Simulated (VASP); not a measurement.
Zr2Zn under changes of volume

One of the cells (20.832 Å³/atom); the others are scaled copies at fixed shape and fractional positions:

```xyz
3
Lattice="-1.6545 1.6545 5.7073 1.6545 -1.6545 5.7073 1.6545 1.6545 -5.7073" Properties=species:S:1:pos:R:3 pbc="T T T"
Zr    0.0000    0.0000    3.9251
Zr    0.0000    0.0000    7.4896
Zn    0.0000    0.0000    0.0000
```

The cell comes from a database or a generator and needn't be the stable form of this composition.

```yaml
Program: VASP 6.6.1
Functional: PBE
Potentials_or_basis: VASP PAW PBE potentials, release 64 (Zr_sv, Zn)
Cutoff: 520 eV
k_mesh: 11 × 11 × 11
Occupations: fermi-dirac, width 0.05 eV
Spin: no spin polarisation
```

```csv
volume (Å³/atom),energy over the lowest point (meV/atom),pressure (GPa),largest force (eV/Å)
19.198,?,?,?
19.606,12.88,5.0,0.018
20.015,3.06,2.6,0.049
20.832,0.00,-1.4,0.108
21.240,5.78,-3.2,0.137
21.648,15.84,-4.8,0.164
```

Question: What does the run at 19.198 Å³/atom give?

Answer: Energy over the lowest point 28.96 meV/atom; pressure 7.6 GPa; largest force 0.015 eV/Å.

Worked out: A Birch-Murnaghan fit of order 3 (a polynomial in V^(-2/3)) to the other rows has its minimum at 20.54 Å³/atom with B0 = V·E''(V) = 99 GPa and B' = 3.7 at fixed shape and positions, which overstates the stiffness. It gives 28.92 meV/atom at 19.198 Å³/atom, against the run's 28.96, and -dE/dV = 7.6 GPa, against 7.6.

Energies are extrapolated to zero smearing.

Timing: 6 timed runs behind this (PBE equation of state; inputs of 3 atoms) took 4.8 to 8.8 min of wall time each (median 7.6 min), on one MPI rank of Intel Xeon Platinum 8559C (Emerald Rapids). Launch command: `mpirun -np 1 vasp_std > vasp.out`. The hosts were shared with other jobs, which can slow a run.
